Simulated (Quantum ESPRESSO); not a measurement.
# CaGaSiH (P3m1) in Quantum ESPRESSO: reference runs, part 2 of 2

Quantum ESPRESSO 7.5. The steps go on from the part before.

## Step 3: Single point, PBE (atoms moved at random, drawn with an rms of 0.05 Å)

Input file pw.in:

```
&CONTROL
  calculation = 'scf'
  prefix = 'pwscf'
  outdir = './tmp'
  pseudo_dir = './pseudo'
  tprnfor = .true.
  tstress = .true.
  disk_io = 'nowf'
/
&SYSTEM
  ibrav = 0
  nat = 4
  ntyp = 4
  ecutwfc = 70
  ecutrho = 560
  nbnd = 21
  occupations = 'smearing'
  smearing = 'fd'
  degauss = 0.00367493
/
&ELECTRONS
  conv_thr = 8d-10
  electron_maxstep = 120
  mixing_beta = 0.5
/
ATOMIC_SPECIES
Ga    69.7230 Ga.pbe-dn-kjpaw_psl.1.0.0.UPF
Ca    40.0780 Ca_pbe_v1.uspp.F.UPF
Si    28.0850 Si.pbe-n-rrkjus_psl.1.0.0.UPF
H      1.0080 H.pbe-rrkjus_psl.1.0.0.UPF
CELL_PARAMETERS angstrom
   4.0911000000    0.0000000000    0.0000000000
  -2.0455500000    3.5429965294    0.0000000000
   0.0000000000    0.0000000000    4.7628000000
ATOMIC_POSITIONS crystal
Ga     0.0071420000    0.0041160000    0.5596200000
Ca     0.3426050000    0.6739740000   -0.0039970000
Si     0.6586760000    0.3355890000    0.4299950000
H      0.0004660000    0.0064040000    0.9189040000
K_POINTS automatic
8 8 6 0 0 0
```

Potentials or basis: SSSP 1.3 efficiency PBE.

Started as:

```
OMP_NUM_THREADS=1 pw.x -in pw.in > pw.out
```

pw.out:

```text
This program is part of the open-source Quantum ESPRESSO suite
     for quantum simulation of materials; please cite
         "P. Giannozzi et al., J. Phys.:Condens. Matter 21 395502 (2009);
         "P. Giannozzi et al., J. Phys.:Condens. Matter 29 465901 (2017);
         "P. Giannozzi et al., J. Chem. Phys. 152 154105 (2020);
     in publications or presentations arising from this work. More details at

     file Ga.pbe-dn-kjpaw_psl.1.0.0.UPF: wavefunction(s)  4S renormalized

     G-vector sticks info
     --------------------
     sticks:   dense  smooth     PW     G-vecs:    dense   smooth      PW
     Sum        2299    1159    337               104305    36941    5641

     Using Slab Decomposition

     bravais-lattice index     =            0
     lattice parameter (alat)  =       7.7311  a.u.
     unit-cell volume          =     465.8754 (a.u.)^3
     number of atoms/cell      =            4
     number of atomic types    =            4
     number of electrons       =        28.00
     number of Kohn-Sham states=           21
     kinetic-energy cutoff     =      70.0000  Ry
     charge density cutoff     =     560.0000  Ry
     scf convergence threshold =      8.0E-10
     mixing beta               =       0.5000
     number of iterations used =            8  plain     mixing
     Exchange-correlation= PBE
                           (   1   4   3   4   0   0   0)

     celldm(1)=   7.731059  celldm(2)=   0.000000  celldm(3)=   0.000000
     celldm(4)=   0.000000  celldm(5)=   0.000000  celldm(6)=   0.000000

     crystal axes: (cart. coord. in units of alat)
               a(1) = (   1.000000   0.000000   0.000000 )
               a(2) = (  -0.500000   0.866025   0.000000 )
               a(3) = (   0.000000   0.000000   1.164186 )

     reciprocal axes: (cart. coord. in units 2 pi/alat)
               b(1) = (  1.000000  0.577350 -0.000000 )
               b(2) = (  0.000000  1.154701  0.000000 )
               b(3) = (  0.000000 -0.000000  0.858970 )

     PseudoPot. # 1 for Ga read from file:
     Ga.pbe-dn-kjpaw_psl.1.0.0.UPF
     Pseudo is Projector augmented-wave + core cor, Zval = 13.0
     Generated using "atomic" code by A. Dal Corso  v.5.1
     Shape of augmentation charge: PSQ
     Using radial grid of 1205 points,  6 beta functions with:
                l(1) =   0
                l(2) =   0
                l(3) =   1
                l(4) =   1
                l(5) =   2
                l(6) =   2
     Q(r) pseudized with 0 coefficients

     PseudoPot. # 2 for Ca read from file:
     Ca_pbe_v1.uspp.F.UPF
     Pseudo is Ultrasoft + core correction, Zval = 10.0
     Generated by new atomic code, or converted to UPF format
     Using radial grid of  845 points,  6 beta functions with:
                l(1) =   0
                l(2) =   0
                l(3) =   1
                l(4) =   1
                l(5) =   2
                l(6) =   2
     Q(r) pseudized with  8 coefficients,  rinner =    1.500   1.500   1.500
                                                       1.500   1.500

     PseudoPot. # 3 for Si read from file:
     Si.pbe-n-rrkjus_psl.1.0.0.UPF
     Pseudo is Ultrasoft + core correction, Zval =  4.0
     Generated using "atomic" code by A. Dal Corso  v.5.1
     Using radial grid of 1141 points,  6 beta functions with:
                l(1) =   0
                l(2) =   0
                l(3) =   1
                l(4) =   1
                l(5) =   2
                l(6) =   2
     Q(r) pseudized with 0 coefficients

     PseudoPot. # 4 for H  read from file:
     H.pbe-rrkjus_psl.1.0.0.UPF
     Pseudo is Ultrasoft, Zval =  1.0
     Generated using "atomic" code by A. Dal Corso  v.5.1
     Using radial grid of  929 points,  2 beta functions with:
                l(1) =   0
                l(2) =   0
     Q(r) pseudized with 0 coefficients

     atomic species   valence    mass     pseudopotential
     Ga               13.00    69.72300     Ga( 1.00)
     Ca               10.00    40.07800     Ca( 1.00)
     Si                4.00    28.08500     Si( 1.00)
     H                 1.00     1.00800     H ( 1.00)

     No symmetry found

   Cartesian axes

     site n.     atom                  positions (alat units)
         1        Ga     tau(   1) = (   0.0050840   0.0035646   0.6515016  )
         2        Ca     tau(   2) = (   0.0056180   0.5836786  -0.0046533  )
         3        Si     tau(   3) = (   0.4908815   0.2906286   0.5005940  )
         4        H      tau(   4) = (  -0.0027360   0.0055460   1.0697749  )

     number of k points=   196  Fermi-Dirac smearing, width (Ry)=  0.0037

     Number of k-points >= 100: set verbosity='high' to print them.

     Dense  grid:   104305 G-vectors     FFT dimensions: (  60,  60,  72)

     Smooth grid:    36941 G-vectors     FFT dimensions: (  45,  45,  48)

     Initial potential from superposition of free atoms

     starting charge      27.9910, renormalised to      28.0000
     Starting wfcs are   24 randomized atomic wfcs

     Self-consistent Calculation

     iteration #  1     ecut=    70.00 Ry     beta= 0.50
     Davidson diagonalization with overlap
     ethr =  1.00E-02,  avg # of iterations =  3.2

     Threshold (ethr) on eigenvalues was too large:
     Diagonalizing with lowered threshold

     Davidson diagonalization with overlap
     ethr =  3.28E-04,  avg # of iterations =  5.9

     total energy              =    -365.53036305 Ry
     estimated scf accuracy    <       0.09876142 Ry

     iteration #  2     ecut=    70.00 Ry     beta= 0.50
     Davidson diagonalization with overlap
     ethr =  3.53E-04,  avg # of iterations =  2.0

     total energy              =    -365.54077186 Ry
     estimated scf accuracy    <       0.00840842 Ry

     iteration #  3     ecut=    70.00 Ry     beta= 0.50
     Davidson diagonalization with overlap
     c_bands:  1 eigenvalues not converged
     ethr =  3.00E-05,  avg # of iterations =  8.6

     total energy              =    -365.54661456 Ry
     estimated scf accuracy    <       0.00384140 Ry

     iteration #  4     ecut=    70.00 Ry     beta= 0.50
     Davidson diagonalization with overlap
     ethr =  1.37E-05,  avg # of iterations =  3.2

     total energy              =    -365.54695289 Ry
     estimated scf accuracy    <       0.00167943 Ry

     iteration #  5     ecut=    70.00 Ry     beta= 0.50
     Davidson diagonalization with overlap
     ethr =  6.00E-06,  avg # of iterations =  4.3

     total energy              =    -365.54716374 Ry
     estimated scf accuracy    <       0.00003472 Ry

     iteration #  6     ecut=    70.00 Ry     beta= 0.50
     Davidson diagonalization with overlap
     c_bands:  1 eigenvalues not converged
     ethr =  1.24E-07,  avg # of iterations =  9.3

     total energy              =    -365.54729687 Ry
     estimated scf accuracy    <       0.00000925 Ry

     iteration #  7     ecut=    70.00 Ry     beta= 0.50
     Davidson diagonalization with overlap
     ethr =  3.30E-08,  avg # of iterations =  3.4

     total energy              =    -365.54729859 Ry
     estimated scf accuracy    <       0.00000056 Ry

     iteration #  8     ecut=    70.00 Ry     beta= 0.50
     Davidson diagonalization with overlap
     ethr =  1.99E-09,  avg # of iterations =  7.8

     total energy              =    -365.54729944 Ry
     estimated scf accuracy    <       0.00000080 Ry

     iteration #  9     ecut=    70.00 Ry     beta= 0.50
     Davidson diagonalization with overlap
     ethr =  1.99E-09,  avg # of iterations =  2.2

     total energy              =    -365.54729949 Ry
     estimated scf accuracy    <       0.00000006 Ry

     iteration # 10     ecut=    70.00 Ry     beta= 0.50
     Davidson diagonalization with overlap
     ethr =  2.12E-10,  avg # of iterations =  5.3

     total energy              =    -365.54729951 Ry
     estimated scf accuracy    <       0.00000004 Ry

     iteration # 11     ecut=    70.00 Ry     beta= 0.50
     Davidson diagonalization with overlap
     ethr =  1.34E-10,  avg # of iterations =  4.8

     total energy              =    -365.54729952 Ry
     estimated scf accuracy    <          2.8E-09 Ry

     iteration # 12     ecut=    70.00 Ry     beta= 0.50
     Davidson diagonalization with overlap
     ethr =  9.84E-12,  avg # of iterations =  5.1

     total energy              =    -365.54729952 Ry
     estimated scf accuracy    <          3.1E-09 Ry

     iteration # 13     ecut=    70.00 Ry     beta= 0.50
     Davidson diagonalization with overlap
     ethr =  9.84E-12,  avg # of iterations =  1.9

     End of self-consistent calculation

     Number of k-points >= 100: set verbosity='high' to print the bands.

     the Fermi energy is     8.1526 ev

!    total energy              =    -365.54729952 Ry
     estimated scf accuracy    <          2.6E-10 Ry
     smearing contrib. (-TS)   =      -0.00001535 Ry
     internal energy E=F+TS    =    -365.54728417 Ry

     The total energy is F=E-TS. E is the sum of the following terms:
     one-electron contribution =    -144.77075682 Ry
     hartree contribution      =      90.04819597 Ry
     xc contribution           =     -56.98500948 Ry
     ewald contribution        =    -142.58724766 Ry
     one-center paw contrib.   =    -111.25246618 Ry

     convergence has been achieved in  13 iterations

     Forces acting on atoms (cartesian axes, Ry/au):

     atom    1 type  1   force =    -0.01882007   -0.00272147   -0.01143501
     atom    2 type  2   force =    -0.00268080   -0.00101018    0.00219057
     atom    3 type  3   force =     0.02089095    0.00411089    0.00059402
     atom    4 type  4   force =     0.00060992   -0.00037923    0.00865042

     Total force =     0.032162     Total SCF correction =     0.000004

     Computing stress (Cartesian axis) and pressure

          total   stress  (Ry/bohr**3)                   (kbar)     P=        2.60
   0.00001862   0.00004859  -0.00003390            2.74        7.15       -4.99
   0.00004859  -0.00000635  -0.00000963            7.15       -0.93       -1.42
  -0.00003390  -0.00000963   0.00004086           -4.99       -1.42        6.01

=------------------------------------------------------------------------------=
   JOB DONE.
=------------------------------------------------------------------------------=
```

It took 9.8 min on 1 thread of Arm Neoverse V1, shared host; peak memory 0.69 GiB.

What came out:

* Free energy: -4973.5244 eV
* Pressure: 0.3 GPa
* Largest force: 0.571 eV/Å
* Band gap on the k mesh: 0.31 eV, indirect (least direct gap 1.30 eV)

Forces in eV/Å, atoms in the order of the input:
```
Ga  -0.484 -0.070 -0.294
Ca  -0.069 -0.026  0.056
Si   0.537  0.106  0.015
H    0.016 -0.010  0.222
```

Levels at points of the mesh, in eV from the valence-band top:
```
             k point  band 11  band 12  band 13  band 14  band 15  band 16  band 17  band 18
  (0.00, 0.00, 0.00)    -4.83    -2.19    -0.87    -0.61     1.15     2.76     3.14     3.44
 (0.00, 0.00, -0.50)    -6.88    -0.34    -0.05     0.00     1.36     1.51     1.54     2.40
 (0.00, -0.50, 0.00)    -7.18    -3.52    -1.93    -1.04     0.33     1.50     2.40     2.59
(0.00, -0.50, -0.50)    -6.70    -4.95    -2.18    -2.12     1.20     2.56     3.61     4.25
 (0.50, -0.50, 0.00)    -7.08    -3.51    -1.97    -1.08     0.31     1.54     2.44     2.60
 (-0.50, 0.00, 0.00)    -7.35    -3.48    -1.88    -0.97     0.33     1.41     2.37     2.56
(0.50, -0.50, -0.50)    -6.61    -4.92    -2.18    -2.15     1.14     2.56     3.60     4.24
(-0.50, 0.00, -0.50)    -6.86    -4.97    -2.22    -2.09     1.31     2.62     3.65     4.28
```
